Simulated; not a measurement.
The system is CsBi2.

```
CELL_PARAMETERS angstrom
0.00000 4.87959 4.87959
4.87959 0.00000 4.87959
4.87959 4.87959 0.00000
ATOMIC_POSITIONS crystal
Bi 0.62500 0.12500 0.62500
Bi 0.62500 0.62500 0.12500
Bi 0.62500 0.62500 0.62500
Bi 0.12500 0.62500 0.62500
Cs 0.25000 0.25000 0.25000
Cs 0.00000 0.00000 0.00000
```

The cell comes from a database or a generator and needn't be the stable form of this composition.

| Property | Result |
| --- | --- |
| Program | unnamed code |
| Task | single point |
| Functional | PBE |
| Potentials or basis | built-in PAW |
| Cutoff | 420 eV (not typed: the program's choice for these potentials) |
| k mesh | 5 × 5 × 5 |
| Occupations | fermi-dirac, width 0.05 eV |
| Spin | no spin polarisation |

On this cell: pressure 0.9 GPa; largest force zero by symmetry; band gap on the k mesh none (metal or under the smearing width).

The same run follows on a disturbed copy (atoms moved at random, drawn with an rms of 0.05 Å):

```
Bi Cs
1.0
     0.00000    4.87959    4.87959
     4.87959    0.00000    4.87959
     4.87959    4.87959    0.00000
Bi Cs
4 2
Direct
  0.62968 0.11905 0.62110
  0.62078 0.61775 0.13104
  0.62403 0.62422 0.62180
  0.12300 0.61274 0.63767
  0.25150 0.25770 0.24845
  0.00461 0.98922 0.00451
```

Question: What does the disturbed cell give?

Answer: The energy (extrapolated to zero smearing) moves by +1.4 meV/atom; pressure 0.9 GPa; largest force 0.171 eV/Å; band gap on the k mesh none (metal or under the smearing width).

Forces in eV/Å, atoms in the order of the input:
```
Bi   0.011  0.036  0.034
Bi   0.030  0.012  0.038
Bi  -0.002  0.009  0.032
Bi   0.027 -0.015  0.029
Cs  -0.093  0.021 -0.142
Cs   0.027 -0.063  0.009
```

Stress tensor (GPa, compression positive):
```
 0.93  0.07 -0.05
 0.07  0.94  0.05
-0.05  0.05  0.96
```

Caveats: spin-orbit coupling is left out, which moves the levels of the heavy elements.

Run times: of two timed runs behind this (PBE single point; inputs of 6 atoms), the shorter took 4 s of wall time and the longer 38 s, on 2 threads of Arm Neoverse V2. Launch command: `dft run input.yaml --threads 2 --pin off --max-ram 5120MiB --backend cpu --events-out ev --progress --plain --runs-dir out`. The hosts were shared, and the program was a development build.
